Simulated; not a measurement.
Density of states of KYbS₂

```yaml
crystal:
  lattice:
    - [1.98075, 1.14359, 7.27000]
    - [-1.98075, 1.14359, 7.27000]
    - [0.00000, -2.28717, 7.27000]
  atoms:
    - { symbol: K, position: [0.00000, 0.00000, 0.00000] }
    - { symbol: Yb, position: [0.50000, 0.50000, 0.50000] }
    - { symbol: S, position: [0.23346, 0.23346, 0.23346] }
    - { symbol: S, position: [0.76654, 0.76654, 0.76654] }
```

The cell is a measured one (Crystallography Open Database entry 2020016); the temperature and pressure of the measurement aren't taken into account, and nothing was relaxed.

Where the f shell is localised, expect the real compound to differ from this run without U.

No spin–orbit coupling, which matters for the heavy atoms here.

The calculation used an electronic-structure code, DFT, PBE, all-electron LAPW, scalar-relativistic.

Numerical set-up: a Γ-centred 12×12×12 k mesh, Fermi–Dirac smearing of 0.08 eV, basis error target 0.5 meV/atom, no spin polarisation.

States per eV and cell, averaged over 0.4 eV, from -12.6 to 5.6 eV, with energies (bin centres) from the Fermi level; empty bins are left out. The partial columns, the largest 3 alone, are projections on Löwdin-orthogonalised atomic shells (those that the program's projection atoms carry: the occupied ones and, for some elements, an empty d or f shell; other empty shells have no column), summed over atoms of an element. Weights on diffuse s and p shells depend on that basis and aren't pure angular character.

```json
{"E (eV)": "-12.5", "total": "9.48", "Yb 4f": "0.00", "S 3p": "0.05", "K 3p": "9.22"}
{"E (eV)": "-11.7", "total": "0.19", "Yb 4f": "0.00", "S 3p": "0.00", "K 3p": "0.01"}
{"E (eV)": "-11.3", "total": "1.36", "Yb 4f": "0.00", "S 3p": "0.01", "K 3p": "0.13"}
{"E (eV)": "-10.9", "total": "7.68", "Yb 4f": "0.01", "S 3p": "0.01", "K 3p": "0.38"}
{"E (eV)": "-10.5", "total": "0.77", "Yb 4f": "0.00", "S 3p": "0.00", "K 3p": "0.06"}
{"E (eV)": "-3.3", "total": "0.89", "Yb 4f": "0.00", "S 3p": "0.57", "K 3p": "0.00"}
{"E (eV)": "-2.9", "total": "3.49", "Yb 4f": "0.03", "S 3p": "2.39", "K 3p": "0.02"}
{"E (eV)": "-2.5", "total": "2.51", "Yb 4f": "0.02", "S 3p": "1.92", "K 3p": "0.01"}
{"E (eV)": "-2.1", "total": "3.43", "Yb 4f": "0.04", "S 3p": "2.72", "K 3p": "0.02"}
{"E (eV)": "-1.7", "total": "6.74", "Yb 4f": "0.32", "S 3p": "5.17", "K 3p": "0.03"}
{"E (eV)": "-1.3", "total": "8.74", "Yb 4f": "1.40", "S 3p": "6.43", "K 3p": "0.02"}
{"E (eV)": "-0.9", "total": "4.19", "Yb 4f": "1.88", "S 3p": "2.19", "K 3p": "0.01"}
{"E (eV)": "-0.5", "total": "25.90", "Yb 4f": "25.24", "S 3p": "0.48", "K 3p": "0.00"}
{"E (eV)": "-0.1", "total": "8.24", "Yb 4f": "5.63", "S 3p": "2.36", "K 3p": "0.01"}
{"E (eV)": "0.3", "total": "0.86", "Yb 4f": "0.37", "S 3p": "0.46", "K 3p": "0.00"}
{"E (eV)": "2.7", "total": "0.11", "Yb 4f": "0.00", "S 3p": "0.01", "K 3p": "0.00"}
{"E (eV)": "3.1", "total": "0.77", "Yb 4f": "0.00", "S 3p": "0.07", "K 3p": "0.00"}
{"E (eV)": "3.5", "total": "1.39", "Yb 4f": "0.00", "S 3p": "0.14", "K 3p": "0.00"}
{"E (eV)": "3.9", "total": "1.96", "Yb 4f": "0.00", "S 3p": "0.17", "K 3p": "0.00"}
{"E (eV)": "4.3", "total": "1.60", "Yb 4f": "0.00", "S 3p": "0.13", "K 3p": "0.00"}
{"E (eV)": "4.7", "total": "2.15", "Yb 4f": "0.00", "S 3p": "0.16", "K 3p": "0.00"}
{"E (eV)": "5.1", "total": "3.22", "Yb 4f": "0.00", "S 3p": "0.26", "K 3p": "0.00"}
{"E (eV)": "5.5", "total": "3.50", "Yb 4f": "0.00", "S 3p": "0.25", "K 3p": "0.01"}
```

(1) Which of the resolved shells contributes most within 0.3 eV of the Fermi level?

(2) Where is the centre of the filled Yb 4f states between -14 eV and the top of the filled states?

Results:

(1) Yb 4f, with 66 % of all states there; S 3p follows with 31 %.

(2) -0.45 eV from the Fermi level.

Run time: the run behind this (4 atoms in its input) took 3.6 min (wall time) on one thread (processor not recorded). The program was a development build.
